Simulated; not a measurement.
**ZrGeS: the effect of functional**

Crystal: ZrGeS.

```
Zr Ge S
1.0
     3.62600    0.00000    0.00000
     0.00000    3.62600    0.00000
     0.00000    0.00000    8.01900
Zr Ge S
2 2 2
Direct
  0.50000 0.00000 0.72400
  0.00000 0.50000 0.27600
  0.50000 0.50000 0.00000
  0.00000 0.00000 0.00000
  0.50000 0.00000 0.37800
  0.00000 0.50000 0.62200
```

Alike in all runs:

| Item | Value |
| --- | --- |
| Program | unnamed code |
| Task | projected density of states |
| Potentials or basis | built-in PAW |
| k mesh | 7 × 7 × 4 |
| Occupations | fermi-dirac, width 0.05 eV |
| Spin | no spin polarisation |

| functional | cutoff | pressure (GPa) | largest force (eV/Å) |
| --- | --- | --- | --- |
| LDA | 420 eV (not typed: the program's choice for these potentials) | -4.9 | 0.13 |
| PBEsol | 420 eV (not typed: the program's choice for these potentials) | ? | ? |
| r2SCAN | 500 eV (not typed: the program's choice for these potentials) | 1.8 | 0.10 |

Task: What does the run with functional PBEsol give?

Result: Pressure -2.1 GPa; largest force 0.13 eV/Å.

Caveats: the PAW data sets come from PBE, with cores solved anew for the run's functional, which leaves a small shift of forces and pressure; the density of states is complete only up to the lowest level of the last band computed.

Run times: 3 timed runs behind this (inputs of 6 atoms) took 12 to 22 s of wall time each, on 2 threads of Intel Xeon Platinum 8259CL (Skylake/Cascade Lake). Launch command: `dft run input.yaml --threads 2 --pin off --max-ram 5632MiB --backend cpu --events-out ev --progress --plain --runs-dir out`. The hosts were shared, so the times are rough. The program was a development build.
